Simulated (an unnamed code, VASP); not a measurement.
Given: the input of a run of VASP 6.6.1 on TlCl.

The input POSCAR:

```
TlCl
1.0
    3.8340000000      0.0000000000      0.0000000000
    0.0000000000      3.8340000000      0.0000000000
    0.0000000000      0.0000000000      3.8340000000
Tl Cl
1 1
Direct
    0.0000000000      0.0000000000      0.0000000000
    0.5000000000      0.5000000000      0.5000000000
```

INCAR.step1

```
PREC = Accurate ; ENCUT = 520
EDIFF = 1E-5 ; ISMEAR = -1
SIGMA = 0.05 ; LREAL = F
LASPH = T ; NELM = 60
ALGO = Normal ; ISIF = 2
LWAVE = T ; LCHARG = F
GGA = PE
```

INCAR.step2

```
PREC = Accurate ; ENCUT = 520
EDIFF = 1E-6 ; ISMEAR = -1
SIGMA = 0.05 ; LREAL = F
LASPH = T ; NELM = 60
ALGO = Normal ; ISIF = 2
LWAVE = F ; LCHARG = F
METAGGA = R2SCAN ; LHFCALC = T
AEXX = 0.25 ; LMIXTAU = T
PRECFOCK = Fast ; ISTART = 1
```

The input KPOINTS:

```
regular mesh
0
Gamma
  4 4 4
```

File KPOINTS_OPT:

```
path GXMGRX,MR
10
line-mode
reciprocal
 0.0000000000  0.0000000000  0.0000000000  G
 0.0000000000  0.5000000000  0.0000000000  X

 0.0000000000  0.5000000000  0.0000000000  X
 0.5000000000  0.5000000000  0.0000000000  M

 0.5000000000  0.5000000000  0.0000000000  M
 0.0000000000  0.0000000000  0.0000000000  G

 0.0000000000  0.0000000000  0.0000000000  G
 0.5000000000  0.5000000000  0.5000000000  R

 0.5000000000  0.5000000000  0.5000000000  R
 0.0000000000  0.5000000000  0.0000000000  X

 0.5000000000  0.5000000000  0.0000000000  M
 0.5000000000  0.5000000000  0.5000000000  R
```

Potentials or basis: VASP PAW PBE potentials, release 64 (Tl_d, Cl).

The run is started by

```sh
$ cat potpaw_PBE.64/Tl_d/POTCAR potpaw_PBE.64/Cl/POTCAR > POTCAR
$ cp INCAR.step1 INCAR
$ mpirun -np 1 vasp_std > vasp.out
$ cp INCAR.step2 INCAR
$ mpirun -np 1 vasp_std > vasp.out
```

Set up the same calculation for the unnamed code. Potentials there: unnamed-code PAW.

As run (the cutoff follows the program's own potentials):

The input input.yaml:

```yaml
crystal:
  lattice:
    - [3.834, 0.0, 0.0]
    - [0.0, 3.834, 0.0]
    - [0.0, 0.0, 3.834]
  atoms:
    - { symbol: Tl, position: [0.0, 0.0, 0.0] }
    - { symbol: Cl, position: [0.5, 0.5, 0.5] }
hamiltonian:
  xc: r2scan0
  pseudopotentials: { kind: paw }
kpoints:
  mp_grid: { grid: [4, 4, 4] }
  band_path:
    path:
      - [[0.0, 0.0, 0.0], [0.0, 0.5, 0.0], [0.5, 0.5, 0.0], [0.0, 0.0, 0.0], [0.5, 0.5, 0.5], [0.0, 0.5, 0.0]]
      - [[0.5, 0.5, 0.0], [0.5, 0.5, 0.5]]
    npoints: 4
scf:
  occupations: { method: fermi_dirac, width: 0.05 }
  n_extra_bands: 6
output:
  forces: true
  stress: true
  eigenvalues: true
  fatbands: false
```

Potentials or basis: unnamed-code PAW.

Command:

```bash
$ dft run input.yaml --threads 2 --pin off --max-ram 5632MiB --backend cpu --events-out ev --progress --plain --runs-dir out
```

Both were run:

|  | VASP | unnamed code | unnamed code less VASP |
| --- | --- | --- | --- |
| gap on the k mesh at the Fermi level (eV) | 3.83 | 3.79 | -0.038 |
| least direct gap on the mesh (eV) | 3.83 | 3.79 | -0.038 |
| pressure (GPa) | 0.1 | 0.3 | +0.19 |

Caveats: spin-orbit coupling is left out, which as a rule narrows the gap of such compounds by several tenths of an eV; an unscreened hybrid on a path of extra k points without a Coulomb cutoff has errors near the mesh points, so the bands along the path aren't reliable (VASP); the PAW data sets were made with another functional, which shifts forces and pressure a little (VASP); the PAW data sets come from PBE, with cores solved anew for the run's functional, which leaves a small shift of forces and pressure (unnamed code); the thresholds are loose for stress (unnamed code). A k mesh can miss the band edges.

Time and hardware:

- unnamed code: 186 s of wall time on 2 threads of an Intel Xeon at 2.5 GHz (Skylake/Cascade Lake), started by `dft run input.yaml --threads 2 --pin off --max-ram 5632MiB --backend cpu --events-out ev --progress --plain --runs-dir out`.

Each time is that of a single run on a host shared with other jobs, which can slow it. A time includes anything else that the run computed. The unnamed code was a development build. These times show the scale of the cost.
